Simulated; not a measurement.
VO2 under changes of volume

One of the cells (12.336 Å³/atom); the others are scaled copies at fixed shape and fractional positions:

```
V O
1.0
     2.51207   -1.53360    0.00000
     2.51207    1.53360    0.00000
    -1.55291    0.00000    4.80323
V O
1 2
Direct
  0.00000 0.00000 0.00000
  0.26167 0.26167 0.79892
  0.73833 0.73833 0.20108
```

The cell comes from a database or a generator and needn't be the stable form of this composition.

* Program: an electronic-structure code
* Functional: LDA
* Potentials or basis: all-electron LAPW, scalar-relativistic
* Cutoff: 410 eV (chosen from the basis error)
* Basis error allowed: 0.002 eV/atom
* k mesh: 10 × 10 × 6
* Occupations: fermi-dirac, width 0.05 eV
* Spin: collinear spin, ferromagnetic start
* Starting moments: [2.0, 0.0, 0.0] μB

| volume (Å³/atom) | energy over the lowest point (meV/atom) | pressure (GPa) | largest force (eV/Å) |
| --- | --- | --- | --- |
| 11.596 | 0.00 | -8.2 | 0.575 |
| 11.843 | 15.61 | -11.9 | 0.677 |
| 12.090 | 36.70 | -15.3 | 0.876 |
| 12.336 | 62.64 | -18.2 | 1.101 |
| 12.583 | ? | ? | ? |
| 12.830 | 126.94 | -23.2 | 1.542 |
| 13.077 | 164.37 | -25.3 | 1.745 |

Task: What does the run at 12.583 Å³/atom give?

Result: Energy over the lowest point 92.88 meV/atom; pressure -20.9 GPa; largest force 1.326 eV/Å.

Worked out: A Birch-Murnaghan fit of order 3 (a polynomial in V^(-2/3)) to the other rows has no minimum within the range. It gives 92.89 meV/atom at 12.583 Å³/atom, against the run's 92.88, and -dE/dV = -20.9 GPa, against -20.9.

Energies are extrapolated to zero smearing.

Caveats: forces of over 1 eV/Å show positions far from the minimum, so gaps and moduli don't describe the material at rest (some runs).

Time and hardware: 7 timed runs behind this (LDA single point; inputs of 3 atoms) took 21 to 24 s of wall time each (median 22 s), on 4 threads of Intel Xeon Platinum 8488C (Sapphire Rapids). Launch command: `dft run input.yaml --threads 4 --pin off --max-ram 12288MiB --backend cpu --events-out ev --progress --plain --runs-dir out`. The hosts were shared, so the times are rough. The program was a development build.
